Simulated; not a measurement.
# Cu3Pt: the effect of functional

Crystal: Cu3Pt.

```
Pt Cu
1.0
     3.78276    0.00000    0.00000
     0.00000    3.78276    0.00000
     0.00000    0.00000    3.78276
Pt Cu
1 3
Cartesian
  0.0000 0.0000 0.0000
  1.8914 1.8914 0.0000
  1.8914 0.0000 1.8914
  0.0000 1.8914 1.8914
```

The cell isn't the ideal one: volume scaled by 1.06.

Alike in all runs:

* Program: an electronic-structure code
* Task: single point
* Potentials or basis: all-electron LAPW, scalar-relativistic
* Cutoff: 259 eV (chosen from the basis error)
* Basis error allowed: 0.002 eV/atom
* k mesh: 7 × 7 × 7
* Occupations: fermi-dirac, width 0.05 eV
* Spin: no spin polarisation

Problem. One run gave: pressure -12.0 GPa. Which functional did it use?
A. LDA
B. PBEsol
C. r2SCAN

Solution. C.

```csv
functional,pressure (GPa)
LDA,-19.6
PBEsol,-14.4
r2SCAN,-12.0
```

Time and hardware: 3 timed runs behind this (inputs of 4 atoms) took 16 to 24 s of wall time each, on 2 threads of Intel Xeon Platinum 8375C (Ice Lake). The hosts were shared with other jobs. The program was a development build.
